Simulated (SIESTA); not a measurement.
**WO3 under changes of volume**

One of the cells (14.061 Å³/atom); the others are scaled copies at fixed shape and fractional positions:

```xyz
4
Lattice="3.8314 0.0000 0.0000 0.0000 3.8314 0.0000 0.0000 0.0000 3.8314" Properties=species:S:1:pos:R:3 pbc="T T T"
W     0.0000    0.0000    0.0000
O     1.9157    0.0000    0.0000
O     0.0000    1.9157    0.0000
O     0.0000    0.0000    1.9157
```

The cell comes from a database or a generator and needn't be the stable form of this composition.

| Property | Result |
| --- | --- |
| Program | SIESTA 5.4.2 |
| Functional | PBEsol |
| Potentials or basis | PseudoDojo 0.4 standard (PBEsol files) |
| Basis | DZP (energy shift 0.003 Ry; two zetas on semicore shells) |
| Grid cutoff | 800 Ry |
| Energy shift | 0.003 Ry |
| k mesh | 7 × 7 × 7 |
| Occupations | fermi-dirac, width 0.05 eV |
| Spin | no spin polarisation |

| volume (Å³/atom) | energy over the lowest point (meV/atom) | pressure (GPa) | gap on the mesh (eV) |
| --- | --- | --- | --- |
| 12.958 | ? | ? | ? |
| 13.234 | 49.43 | 18.4 | 0.41 |
| 13.510 | 23.12 | 12.2 | 0.39 |
| 14.061 | 0.00 | 1.6 | 0.35 |
| 14.337 | 1.19 | -2.9 | 0.34 |
| 14.612 | 9.84 | -7.0 | 0.32 |

Question: What does the run at 12.958 Å³/atom give?

Answer: Energy over the lowest point 87.03 meV/atom; pressure 25.5 GPa; gap on the mesh 0.43 eV.

Worked out: A Birch-Murnaghan fit of order 3 (a polynomial in V^(-2/3)) to the other rows has its minimum at 14.16 Å³/atom with B0 = V·E''(V) = 237 GPa and B' = 4.3. It gives 86.99 meV/atom at 12.958 Å³/atom, against the run's 87.03, and -dE/dV = 25.3 GPa, against 25.5. A straight line through the other rows of the gap, of slope -0.898 eV per unit of ln V, extrapolates to 0.43 eV, against the run's 0.43.

Energies are extrapolated to zero smearing.

Caveats: short orbitals over semicore shells can move pressures by several GPa; spin-orbit coupling is left out, which moves the levels of the heavy elements; an odd mesh through Γ misses points on the zone boundary, where band edges often lie; the basis of atomic orbitals isn't converged, which shifts pressures, moduli and gaps.

Timing: 6 timed runs behind this (PBEsol single point; inputs of 4 atoms) took 40 to 51 s of wall time each (median 49 s), on one thread of Arm Neoverse V2. Launch command of the longest: `siesta < WO3.fdf > WO3.out 2>&1`. The hosts were shared with other jobs.
